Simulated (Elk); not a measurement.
**Turning relativity up and down in ZnAu**

```
Zn Au
1.0
     3.14700    0.00000    0.00000
     0.00000    3.14700    0.00000
     0.00000    0.00000    3.14700
Zn Au
1 1
Direct
  0.50000 0.50000 0.50000
  0.00000 0.00000 0.00000
```

The cell is entry 1510322 of the Crystallography Open Database, unrelaxed.

Level of theory: DFT with LDA, with spin–orbit coupling, in Elk 11.2.3 (with local patches); a Γ-centred 10×10×10 k mesh, Fermi–Dirac smearing of 0.054 eV, R·Kmax = 7.5, lmax = 8, sphere radii Zn 2.25, Au 2.63 bohr, no spin polarisation. all-electron APW+lo with Dirac cores.

Elk adds spin–orbit coupling in a second variation, which leaves splittings of heavy p states low (gaps of thallium halides came out 0.2 eV above those of Dirac's equation). Elk's basis wasn't converged run by run.

The speed of light is multiplied by the factor in the first column at a fixed cell: 100 is the non-relativistic limit, and factors under 1 make relativity stronger than in nature. Core levels are depths below the Fermi level (valence top where gapped).

| c/c0 | Au 5s (eV) | Au 4p splitting (eV) | sphere electrons − Z, Au |
| --- | --- | --- | --- |
| 0.8 | 127.3 | 182.81 | -1.037 |
| 1 | ? | 97.31 | -1.109 |
| 1.15 | 99.4 | 68.57 | -1.125 |
| 1.3 | 95.2 | 51.29 | -1.133 |
| 100 | 82.4 | 0.01 | -1.145 |

Problem. What belongs in the row "1", column "Au 5s (eV)"?

Solution. 106.5.

Problem. How does the Au 4p splitting scale with c?

Solution. From c/c0 = 0.8 to 1.3 it falls from 182.81 to 51.29 eV, a power of c^-2.62. First-order theory gives c^−2; the excess comes from higher orders in (Z/c)², which pull the p1/2 state in.

Time and hardware: 5 timed runs behind this (inputs of 2 atoms) took 2 to 2.1 min of wall time each (median 2 min), on one thread of Arm Neoverse V1. Launch command: `OMP_NUM_THREADS=1 elk`. The hosts were shared, so the times are rough.
